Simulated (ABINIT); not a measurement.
Crystal: SnS2 (Berndtite-2T).

```
Sn S
1.0
     3.63900    0.00000    0.00000
    -1.81950    3.15147    0.00000
     0.00000    0.00000    5.86800
Sn S
1 2
Direct
  0.00000 0.00000 0.00000
  0.66667 0.33333 0.75000
  0.33333 0.66667 0.25000
```

```yaml
Program: ABINIT 10.8.3 (patched build)
Task: relaxation of cell and atoms
Functional: PBEsol
Potentials_or_basis: PseudoDojo NC SR PBEsol v0.4.1 standard
Cutoff: 871 eV
k_mesh: 6 × 6 × 4
Occupations: fermi-dirac, width 0.05 eV
Spin: no spin polarisation
```

At the start: pressure 1.5 GPa; volume 22.43 Å³/atom.

Where does the relaxation end?

Over 9 steps the energy falls by 2.5 meV/atom and the volume is 23.41 Å³/atom (+4.3 %); space group P-3m1 (No. 164, to 0.05 Å).

The path:
```csv
step,energy change (eV),largest force (eV/Å),pressure (GPa),volume (Å³)
1,0.0000,0.1345,1.48,67.30
2,-0.0027,0.0741,1.02,67.60
3,-0.0056,0.0290,0.10,68.45
4,-0.0059,0.0207,-0.03,68.70
5,-0.0062,0.0084,-0.06,68.95
6,-0.0071,0.0070,-0.04,69.59
7,-0.0074,0.0164,-0.09,70.15
8,-0.0074,0.0069,0.03,70.30
9,-0.0075,0.0005,0.00,70.22
```

Final structure:
```
Sn S
1.0
     3.65778    0.00000    0.00000
    -1.82889    3.16773    0.00000
     0.00000    0.00000    6.06043
Sn S
1 2
Direct
  0.00000 0.00000 0.00000
  0.66667 0.33333 0.75670
  0.33333 0.66667 0.24330
```

Caveat: this functional lacks dispersion, which binds the layers, so the pressure and a relaxed spacing across them are unreliable.

Time and hardware: the PBEsol cell relaxation behind this (3 atoms in its input) took 6.3 min (wall time) on one thread of AMD EPYC 9R45 (Zen 5). Launch command: `abinit run.abi > log 2>&1`. The host was shared, so the time is rough.
